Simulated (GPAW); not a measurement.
Runs of GPAW 26.7.0 on P. It takes space group Cmce (No. 64, orthorhombic). Conventional cell: a = 3.295 Å, b = 10.930 Å, c = 4.544 Å, α = 90.00°, β = 90.00°, γ = 90.00°. P (site symmetry m) is surrounded by 3 P at 2.20 to 2.25 Å. 

| task | level | potentials or basis | cell | k mesh | cutoff (eV) | maxiter | band path | band points | convergence | optimizer | grid spacing | mesh quality | gap on the mesh (eV) | pressure (GPa) | V0 of scaled cells (Å³/atom) | relaxed volume (Å³/atom) | B0 (GPa) | largest force (eV/Å) |
| --- | --- | --- | --- | --- | --- | --- | --- | --- | --- | --- | --- | --- | --- | --- | --- | --- | --- | --- |
| band structure | PBE | SG15 ONCV 1.2, pw | as given | 5 × 5 × 4 | 1100 | 150 | GXSRAZGYX1A1TY,ZT | 100 | - | - | - | coarse | - | 2.2 | - | - | - | 0.35 |
| single point | LDA | the program's PAW data sets (release 1.2.1) made for this functional, pw | as given | 7 × 7 × 5 | 450 | 120 | - | - | default | - | - | not flagged | 0.18 | -1.8 | - | - | - | 0.24 |
| equation of state | vdW-DF-cx | GPAW PAW data sets (gpaw-data 1.2.1), pw | as given | 5 × 5 × 4 | 600 | 150 | - | - | - | - | - | coarse | - | - | (a) | - | 74 | - |
| band structure | C09-vdW | GPAW PAW data sets (gpaw-data 1.2.1), pw | as given | 5 × 5 × 4 | 600 | 150 | GXSRAZGYX1A1TY,ZT | 100 | - | - | - | coarse | - | - | - | - | - | (b) |
| equation of state | LDA | PAW data sets generated in the run's folder for this functional, pw | as given | 5 × 5 × 4 | 600 | 150 | - | - | - | - | - | coarse | - | - | 20.01 | - | 79 | - |
| relaxation of cell and atoms | PBE+D3(BJ) | GPAW PAW data sets (gpaw-data 1.2.1), pw | relaxed | 5 × 5 × 4 | 600 | 150 | - | - | - | LBFGS | - | coarse | none | 0.1 | - | 17.07 | - | 0.01 |
| equation of state | PBE | GPAW PAW data sets (gpaw-data 1.2.1), fd | as given | 5 × 5 × 4 | - | 150 | - | - | - | - | 0.16 Å | coarse | - | - | 21.04 | - | 71 | - |
| relaxation of cell and atoms | PBEsol+D3 | PAW data sets generated in the run's folder for this functional, pw | relaxed | 5 × 5 × 4 | 600 | 150 | - | - | - | BFGS | - | coarse | none | 0.0 | - | 16.53 | - | - |

Alike in all rows: no spin polarisation; smearing fermi-dirac 0.05 eV.

Problem. Fill in the values left out.

Solution. (a) 20.72; (b) 0.53.

Caveats: some runs use coarse meshes; the cell was scaled at fixed shape and fractional positions, which overstates the stiffness of a crystal with free parameters, most of all of layers and chains (some runs); the PAW data sets were made with another functional, which shifts forces and pressure a little (some runs); the real-space grid changes only in steps as the cell moves (some runs); the volume moved by over 15 % at a fixed basis, so the end points are rough (some runs); pairwise dispersion overbinds metals, which lowers pressure and volume (some runs); the cutoff is short for stress and forces, so pressures can be off by a GPa or more (some runs); an odd mesh through Γ misses points on the zone boundary, where band edges often lie (some runs).

A gap of «none» marks a metal or a gap under the smearing width.

Not every run made on this cell is shown here.

Timing: 8 timed runs behind this (inputs of 4 atoms) took 39 s to 13 min of wall time each (median 8 min), on one thread of various Arm Neoverse and Intel Xeon processors. Of these: LDA single point, 39 s; LDA equation of state, 5.5 min; C09-vdW band structure, 7.8 min; PBE band structure, 8.3 min; PBEsol+D3 cell relaxation, 13 min; PBE equation of state, 13 min. The times give a sense of scale, and aren't a controlled comparison. The hosts were shared, so the times are rough.
